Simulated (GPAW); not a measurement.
# GaP (P6_3mc) in GPAW: equation of state with PBE

Aim: the equation of state of GaP with PBE.

All numbers are computed with GPAW 26.7.0; they aren't measurements. Logs are shortened: lines on timing, memory, paths and dates and some standing lists are left out, and cuts for length are marked. The log counts tension as positive stress, the text compression.

**1. The structure**

The structure is hexagonal, space group P6_3mc (No. 186). Conventional cell: a = 3.842 Å, b = 3.842 Å, c = 6.333 Å, α = 90.00°, β = 90.00°, γ = 120.00°. Ga (site symmetry 3m) is surrounded by 4 P at 2.36 to 2.37 Å. P (site symmetry 3m) is surrounded by 4 Ga at 2.36 to 2.37 Å.

Measurements of this composition are mostly on another form, of space group No. 216.

**2. Equation of state, PBE**

Contents of run.py:

```python
from ase.eos import EquationOfState
from ase.io import Trajectory, read
from ase.units import GPa
from gpaw import GPAW

atoms = read('GaP.cif')

traj = Trajectory('eos.traj', 'w')
volumes, energies = [], []
for x in [0.94, 0.96, 0.98, 1.0, 1.02, 1.04, 1.06]:
    a = atoms.copy()
    a.set_cell(atoms.cell * x**(1 / 3), scale_atoms=True)
    calc = GPAW(mode='lcao',
                h=0.18,
                basis='dz(dzp)',
                xc='PBE',
                kpts={'size': (6, 6, 3), 'gamma': True},
                occupations={'name': 'fermi-dirac', 'width': 0.05},
                convergence={'density': 1e-05, 'energy': 1e-05},
                maxiter=150,
                txt=f'eos-{x:.2f}.txt')
    a.calc = calc
    energies.append(a.get_potential_energy(force_consistent=True))
    volumes.append(a.get_volume())
    calc.write(f'eos-{x:.2f}.gpw')
    traj.write(a)
    print(f'{x:.2f} {volumes[-1]:10.4f} A^3 {energies[-1]:14.6f} eV', flush=True)

v0, e0, B = EquationOfState(volumes, energies, eos='birchmurnaghan').fit()
print(f'V0 = {v0:.4f} A^3, E0 = {e0:.6f} eV, B0 = {B / GPa:.2f} GPa')
```

Contents of GaP.cif:

```cif
data_GaP
_cell_length_a 3.84171888
_cell_length_b 3.84171888
_cell_length_c 6.33293273
_cell_angle_alpha 90.00000000
_cell_angle_beta 90.00000000
_cell_angle_gamma 120.00000000
_space_group_name_H-M_alt 'P6_3mc'
_space_group_name_Hall 'P 6c -2c'
_space_group_IT_number 186
loop_
_space_group_symop_operation_xyz
'x,y,z'
'x-y,x,z+1/2'
'-y,x-y,z'
'-x,-y,z+1/2'
'-x+y,-x,z'
'y,-x+y,z+1/2'
'y,x,z+1/2'
'x,x-y,z'
'x-y,-y,z+1/2'
'-y,-x,z'
'-x,-x+y,z+1/2'
'-x+y,y,z'
loop_
_atom_site_label
_atom_site_type_symbol
_atom_site_symmetry_multiplicity
_atom_site_Wyckoff_symbol
_atom_site_fract_x
_atom_site_fract_y
_atom_site_fract_z
_atom_site_occupancy
Ga1 Ga 2 b 0.3333333333 0.6666666667 0.0000544900 1
P1 P 2 b 0.3333333333 0.6666666667 0.3739455100 1
```

Potentials or basis: GPAW PAW data sets (gpaw-data 1.2.1), lcao:dz(dzp).

Launch:

```console
$ OMP_NUM_THREADS=1 python run.py
```

The program printed:

```text
__  _  _
 | _ |_)|_||  |
 |__||  | ||/\| - 26.7.0

Input parameters:
  mode=LCAO(),
  basis={'default': 'dz(dzp)'},
  convergence={'density': 1e-05, 'energy': 1e-05},
  h=0.18,
  kpts=MonkhorstPack(size=(6, 6, 3), gamma=True),
  maxiter=150,
  occupations=Occupations(name='fermi-dirac', width=0.05),
  xc=XC(name='PBE')

           P

           Ga
        P

        Ga

Atoms  # Å, Bohr magnetons
|   | symbol |         x |        y |        z |    initial magnetic moments |
|---|--------|-----------|----------|----------|-----------------------------|
| 0 |     Ga | -0.000000 | 2.188041 | 0.000340 | ( 0.0000,  0.0000,  0.0000) |
| 1 |     Ga |  1.894899 | 1.094020 | 3.124011 | ( 0.0000,  0.0000,  0.0000) |
| 2 |      P | -0.000000 | 2.188041 | 2.336166 | ( 0.0000,  0.0000,  0.0000) |
| 3 |      P |  1.894899 | 1.094020 | 5.459837 | ( 0.0000,  0.0000,  0.0000) |

Unit cell  # Å
| periodic |         x |        y |        z |  lengths |     angles |
|----------|-----------|----------|----------|----------|------------|
|      yes |  3.789797 | 0.000000 | 0.000000 | 3.789797 |  90.000000 |
|      yes | -1.894899 | 3.282061 | 0.000000 | 3.789797 |  90.000000 |
|      yes |  0.000000 | 0.000000 | 6.247342 | 6.247342 | 120.000000 |

Number of symmetries: 6
Symmetry operations  # r_c * U_cc + t_c -> r_c
|   | kind |            matrix            |
|---|------|------------------------------|
| 0 |  σ   |  1, 1, 0,  0,-1, 0,  0, 0, 1 |
| 1 |  E   |  1, 0, 0,  0, 1, 0,  0, 0, 1 |
| 2 |  C3  |  0, 1, 0, -1,-1, 0,  0, 0, 1 |
| 3 |  σ   |  0,-1, 0, -1, 0, 0,  0, 0, 1 |
| 4 |  σ   | -1, 0, 0,  1, 1, 0,  0, 0, 1 |
| 5 |  C3  | -1,-1, 0,  1, 0, 0,  0, 0, 1 |

BZ-sampling:
  Number of BZ points: 108
  Number of IBZ points: 17

  Monkhorst-Pack size: [6, 6, 3]
  Monkhorst-Pack shift: [0.08333333333333333, 0.08333333333333333, 0.0]

K-points  # in reciprocal-cell coordinates
|     |                                coordinates |     weight |
|-----|--------------------------------------------|------------|
|   0 | (  0.00000000,   0.00000000,   0.00000000) | 0.00925926 |
|   1 | (  0.00000000,   0.00000000,   0.33333333) | 0.01851852 |
|   2 | (  0.16666667,   0.00000000,  -0.33333333) | 0.05555556 |
|   3 | (  0.16666667,   0.00000000,   0.00000000) | 0.05555556 |
|   4 | (  0.16666667,   0.00000000,   0.33333333) | 0.05555556 |
|   5 | (  0.33333333,  -0.16666667,   0.00000000) | 0.05555556 |
|   6 | (  0.33333333,  -0.16666667,   0.33333333) | 0.11111111 |
|   7 | (  0.33333333,   0.00000000,  -0.33333333) | 0.05555556 |
|   8 | (  0.33333333,   0.00000000,   0.00000000) | 0.05555556 |
|   9 | (  0.33333333,   0.00000000,   0.33333333) | 0.05555556 |
| ... |                                            |            |
|  16 | (  0.50000000,   0.50000000,   0.33333333) | 0.05555556 |

basis functions: 32
Spin-components: 1 (collinear spins)
Bands:           14
Projectors:      20
Spin-degeneracy: 2
Datatype:        <class 'complex'>

Parallelization:
  kpt:    1
  domain: 1
  band:   1

Density:
  Valence electrons: 16.0
  Components: 1
  Grid points: [20 20 36]
  Charge: 0.0  # |e|

Potential:
  Grid points: [20 20 36]

species:
  Ga:
    name:    Gallium
    Z:       31.0
    valence: 3
    core:    28
    charge:  0.0  # [|e|]
    compensation charges:
      type: gauss
      rc: 0.37  # [Å]
      lmax: 2
    cutoffs:
      filter: 2.06  # [Å]
      core: 4.17  # [Å]
    projectors
    | kind |    occ | energy [eV] | rcut [Å] |
    |------|--------|-------------|----------|
    |   4s |  2.000 |      -8.945 |    1.164 |
    |   4p |  1.000 |      -2.580 |    1.164 |
    |    s |        |      18.266 |    1.164 |
    |    p |        |      24.631 |    1.164 |
    |    d |        |       0.000 |    1.164 |

    LCAO basis set for Ga:
      Name: dz(dzp)
      File: <dir>
      Number of radial functions: 4
      Number of spherical harmonics: 8
        l=0, rc=7.2656 Bohr: 4s-sz confined orbital
        l=1, rc=10.3438 Bohr: 4p-sz confined orbital
        l=0, rc=4.1406 Bohr: 4s-dz split-valence wave
        l=1, rc=6.0938 Bohr: 4p-dz split-valence wave
      Number of RI-basis functions 0

  P:
    name:    Phosphorus
    Z:       15.0
    valence: 5
    core:    10
    charge:  0.0  # [|e|]
    compensation charges:
      type: gauss
      rc: 0.30  # [Å]
      lmax: 2
    cutoffs:
      filter: 1.69  # [Å]
      core: 1.81  # [Å]
    projectors
    | kind |    occ | energy [eV] | rcut [Å] |
    |------|--------|-------------|----------|
    |   3s |  2.000 |     -13.968 |    0.953 |
    |   3p |  3.000 |      -5.506 |    0.953 |
    |    s |        |      13.244 |    0.953 |
    |    p |        |      21.705 |    0.953 |
    |    d |        |       0.000 |    0.953 |

    LCAO basis set for P:
      Name: dz(dzp)
      File: <dir>
      Number of radial functions: 4
      Number of spherical harmonics: 8
        l=0, rc=6.0938 Bohr: 3s-sz confined orbital
        l=1, rc=7.7031 Bohr: 3p-sz confined orbital
        l=0, rc=3.4375 Bohr: 3s-dz split-valence wave
        l=1, rc=4.4688 Bohr: 3p-dz split-valence wave
      Number of RI-basis functions 0

Reference energy: -124375.170375  # eV

eigensolver:
  <gpaw.new.lcao.eigensolver.LCAOEigensolver object>
density mixing:
  MSR1-Mixer
  Pratt-step length: 0.05
  Maximum mixing coefficient: 0.75
  Old densities: 10
  SVD Regularization: 0.005
  Good broyden scale: 1.0
  Trust region scale: 1.0
  Backstep threshold: 4.0
  History deletion threshold: 6.0
  Fourier metric: weight=20.0, sigma=0.015

occupation numbers:
  Fermi-Dirac:
    width: 0.0500  # eV

FastPoissonSolver using
    Stencil: 8*3+1=25 point O(h^6) finite-difference Laplacian
    FFT axes: [np.int64(0), np.int64(1), np.int64(2)]
    FST axes: []

xc functional:
  name: PBE with 2 nearest neighbor stencil
interpolation: tri-quintic # 5. degree polynomial

           P

           Ga
        P

        Ga

Atoms  # Å, Bohr magnetons
|   | symbol |         x |        y |        z |    initial magnetic moments |
|---|--------|-----------|----------|----------|-----------------------------|
| 0 |     Ga | -0.000000 | 2.188041 | 0.000340 | ( 0.0000,  0.0000,  0.0000) |
| 1 |     Ga |  1.894899 | 1.094020 | 3.124011 | ( 0.0000,  0.0000,  0.0000) |
| 2 |      P | -0.000000 | 2.188041 | 2.336166 | ( 0.0000,  0.0000,  0.0000) |
| 3 |      P |  1.894899 | 1.094020 | 5.459837 | ( 0.0000,  0.0000,  0.0000) |

Unit cell  # Å
| periodic |         x |        y |        z |  lengths |     angles |
|----------|-----------|----------|----------|----------|------------|
|      yes |  3.789797 | 0.000000 | 0.000000 | 3.789797 |  90.000000 |
|      yes | -1.894899 | 3.282061 | 0.000000 | 3.789797 |  90.000000 |
|      yes |  0.000000 | 0.000000 | 6.247342 | 6.247342 | 120.000000 |

Number of symmetries: 6
Symmetry operations  # r_c * U_cc + t_c -> r_c
|   | kind |            matrix            |
|---|------|------------------------------|
| 0 |  σ   |  1, 1, 0,  0,-1, 0,  0, 0, 1 |
| 1 |  E   |  1, 0, 0,  0, 1, 0,  0, 0, 1 |
| 2 |  C3  |  0, 1, 0, -1,-1, 0,  0, 0, 1 |
| 3 |  σ   |  0,-1, 0, -1, 0, 0,  0, 0, 1 |
| 4 |  σ   | -1, 0, 0,  1, 1, 0,  0, 0, 1 |
| 5 |  C3  | -1,-1, 0,  1, 0, 0,  0, 0, 1 |

BZ-sampling:
  Number of BZ points: 108
  Number of IBZ points: 17

  Monkhorst-Pack size: [6, 6, 3]
  Monkhorst-Pack shift: [0.08333333333333333, 0.08333333333333333, 0.0]

K-points  # in reciprocal-cell coordinates
|     |                                coordinates |     weight |
|-----|--------------------------------------------|------------|
|   0 | (  0.00000000,   0.00000000,   0.00000000) | 0.00925926 |
|   1 | (  0.00000000,   0.00000000,   0.33333333) | 0.01851852 |
|   2 | (  0.16666667,   0.00000000,  -0.33333333) | 0.05555556 |
|   3 | (  0.16666667,   0.00000000,   0.00000000) | 0.05555556 |
|   4 | (  0.16666667,   0.00000000,   0.33333333) | 0.05555556 |
|   5 | (  0.33333333,  -0.16666667,   0.00000000) | 0.05555556 |
|   6 | (  0.33333333,  -0.16666667,   0.33333333) | 0.11111111 |
|   7 | (  0.33333333,   0.00000000,  -0.33333333) | 0.05555556 |
|   8 | (  0.33333333,   0.00000000,   0.00000000) | 0.05555556 |
|   9 | (  0.33333333,   0.00000000,   0.33333333) | 0.05555556 |
| ... |                                            |            |
|  16 | (  0.50000000,   0.50000000,   0.33333333) | 0.05555556 |

basis functions: 32
Spin-components: 1 (collinear spins)
Bands:           14
Projectors:      20
Spin-degeneracy: 2
Datatype:        <class 'complex'>

Parallelization:
  kpt:    1
  domain: 1
  band:   1

Density:
  Valence electrons: 16.0
  Components: 1
  Grid points: [20 20 36]
  Charge: 0.0  # |e|

Potential:
  Grid points: [20 20 36]

species:
  Ga:
    name:    Gallium
    Z:       31.0
    valence: 3
    core:    28
    charge:  0.0  # [|e|]
    compensation charges:
      type: gauss
      rc: 0.37  # [Å]
      lmax: 2
    cutoffs:
      filter: 2.06  # [Å]
      core: 4.17  # [Å]
    projectors
    | kind |    occ | energy [eV] | rcut [Å] |
    |------|--------|-------------|----------|
    |   4s |  2.000 |      -8.945 |    1.164 |
    |   4p |  1.000 |      -2.580 |    1.164 |
    |    s |        |      18.266 |    1.164 |
    |    p |        |      24.631 |    1.164 |
    |    d |        |       0.000 |    1.164 |

    LCAO basis set for Ga:
      Name: dz(dzp)
      File: <dir>
      Number of radial functions: 4
      Number of spherical harmonics: 8
        l=0, rc=7.2656 Bohr: 4s-sz confined orbital
        l=1, rc=10.3438 Bohr: 4p-sz confined orbital
        l=0, rc=4.1406 Bohr: 4s-dz split-valence wave
        l=1, rc=6.0938 Bohr: 4p-dz split-valence wave
      Number of RI-basis functions 0

  P:
    name:    Phosphorus
    Z:       15.0
    valence: 5
    core:    10
    charge:  0.0  # [|e|]
    compensation charges:
      type: gauss
      rc: 0.30  # [Å]
      lmax: 2
    cutoffs:
      filter: 1.69  # [Å]
      core: 1.81  # [Å]
    projectors
    | kind |    occ | energy [eV] | rcut [Å] |
    |------|--------|-------------|----------|
    |   3s |  2.000 |     -13.968 |    0.953 |
    |   3p |  3.000 |      -5.506 |    0.953 |
    |    s |        |      13.244 |    0.953 |
    |    p |        |      21.705 |    0.953 |
    |    d |        |       0.000 |    0.953 |

    LCAO basis set for P:
      Name: dz(dzp)
      File: <dir>
      Number of radial functions: 4
      Number of spherical harmonics: 8
        l=0, rc=6.0938 Bohr: 3s-sz confined orbital
        l=1, rc=7.7031 Bohr: 3p-sz confined orbital
        l=0, rc=3.4375 Bohr: 3s-dz split-valence wave
        l=1, rc=4.4688 Bohr: 3p-dz split-valence wave
      Number of RI-basis functions 0

Reference energy: -124375.170375  # eV

eigensolver:
  <gpaw.new.lcao.eigensolver.LCAOEigensolver object>
density mixing:
  MSR1-Mixer
  Pratt-step length: 0.05
  Maximum mixing coefficient: 0.75
  Old densities: 10
  SVD Regularization: 0.005
  Good broyden scale: 1.0
  Trust region scale: 1.0
  Backstep threshold: 4.0
  History deletion threshold: 6.0
  Fourier metric: weight=20.0, sigma=0.015

occupation numbers:
  Fermi-Dirac:
    width: 0.0500  # eV

FastPoissonSolver using
    Stencil: 8*3+1=25 point O(h^6) finite-difference Laplacian
    FFT axes: [np.int64(0), np.int64(1), np.int64(2)]
    FST axes: []

xc functional:
  name: PBE with 2 nearest neighbor stencil
interpolation: tri-quintic # 5. degree polynomial

convergence criteria:
- Maximum integral of absolute [dens]ity change: 1e-05 electrons / valence electron
- Maximum [total energy] change in last 3 cyles: 1e-05 eV / valence electron
- Maximum integral of absolute [eigenst]ate change: 4e-08 eV^2 / valence electron
maximum number of iterations: 150

SCF iterations
|iter     | |      energy | eigst |  dens |
|---------|-|-------------|-------|-------|
|iter:   1| |  -16.931630 |      c|       |
|iter:   2| |  -16.891787 |      c| -0.96 |
|iter:   3| |  -16.750123 |      c| -1.00 |
|iter:   4| |  -16.753651 |      c| -1.64 |
|iter:   5| |  -16.754129 |      c| -2.09 |
|iter:   6| |  -16.754129 |      c| -3.84 |
|iter:   7| |  -16.754129c|      c| -4.33 |
|iter:   8| |  -16.754129c|      c| -5.02c|

Converged in 8 steps
Energy contributions relative to reference atoms: (reference = -124375.170375)

Energy contributions:
  Kinetic:          79.050411
  Coulomb:         -69.137542
  Zero:              0.125947
  External:          0.000000
  Xc:              -26.792945
  Entropy:          -0.000000
  Spinorbit:         0.000000
  ----------------------------
  Free energy:     -16.754129
  Extrapolated:    -16.754129

dipole moment: (-0.000000, 0.000000, -12.288902)  # |e|*Ang

Fermi level: 6.539
Eigenvalues  # (at kpt = [0.000, 0.000, 0.000])
| band index |      eig [eV] | occ [0-2] |
|------------|---------------|-----------|
|          0 |        -7.420 |     2.000 |
|          1 |        -5.354 |     2.000 |
|          2 |        -1.478 |     2.000 |
|          3 |         4.251 |     2.000 |
|          4 |         4.251 |     2.000 |
|          5 |         5.402 |     2.000 |
|          6 |         5.570 |     2.000 |
|          7 |         5.570 |     2.000 |
|          8 |         7.506 |     0.000 |
|          9 |         7.782 |     0.000 |
|         10 |        10.178 |     0.000 |
|         11 |        10.178 |     0.000 |
|         12 |        10.555 |     0.000 |
|         13 |        12.345 |     0.000 |

Gap: 1.936 eV
Transition (v -> c):
  (s=0, k=0, n=7, [0.00, 0.00, 0.00]) -> (s=0, k=0, n=8, [0.00, 0.00, 0.00])
No difference between direct/indirect transitions
# Writing to eos-0.96.gpw (mode='')
```

Run time: 94 s. Hardware: 1 thread of AMD EPYC 9R45 (Zen 5), shared host; peak memory 0.27 GiB.

The run converged, but some of its settings lie outside the range that counts as converged, so its numbers aren't taken as properties of the crystal.

What came out:

```yaml
Equilibrium_volume: "21.79 Å³/atom (rough: see the caveat)"
Bulk_modulus_at_fixed_shape_and_positions: 80 GPa (rough)
```

Caveat: the data sets keep Ga 3d, Li 1s and Be 1s frozen, and some such compounds lay over 1.5 % in volume off other programs; the minimum lies near or beyond the end of the volumes run; the cell was scaled at fixed shape and fractional positions, which overstates the stiffness of a crystal with free parameters, most of all of layers and chains; the basis of atomic orbitals isn't converged, which shifts pressures, moduli and gaps.
